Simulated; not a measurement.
Property card for NaTl

Level of theory: DFT PBE, scalar-relativistic, plane waves, PAW.

Plane waves to 420 eV, a k mesh through Γ of 10×10×10 on the computed 4-atom cell and Gaussian smearing (0.10 eV); no spin polarisation.

The structure is relaxed at this level of theory with its symmetry kept.

The structure is cubic, space group Fd-3m (No. 227). Conventional cell: a = 7.678 Å, b = 7.678 Å, c = 7.678 Å, α = 90.00°, β = 90.00°, γ = 90.00°. Around Na (site symmetry -43m) lie 4 Na at 3.32 Å and 4 Tl at 3.32 Å. Around Tl (site symmetry -43m) lie 4 Na at 3.32 Å and 4 Tl at 3.32 Å.

- Volume per atom: 28.29 Å³
- Formation energy from the elements' standard states (uncorrected): -0.119 eV/atom
- Kohn–Sham band gap: none (metal)
- Density of states at the Fermi level: 1.48 states/eV per cell
- Löwdin character within 0.5 eV of the Fermi level: Tl 6p 72 %, Tl 6s 12 %, Na 3s 12 %
- Bulk modulus: 17.9 GPa
- Its pressure derivative: 5.2
- Bader charges (e): Na (2 in the cell) 0.73, Tl (2 in the cell) -0.73

Spin-orbit coupling is left out, which matters for the bands of heavy elements.

Cost: 9 runs of about 4.2 core-minutes in all, on Intel Xeon Processor @ 2.50GHz (Skylake/Cascade Lake) (shared hosts).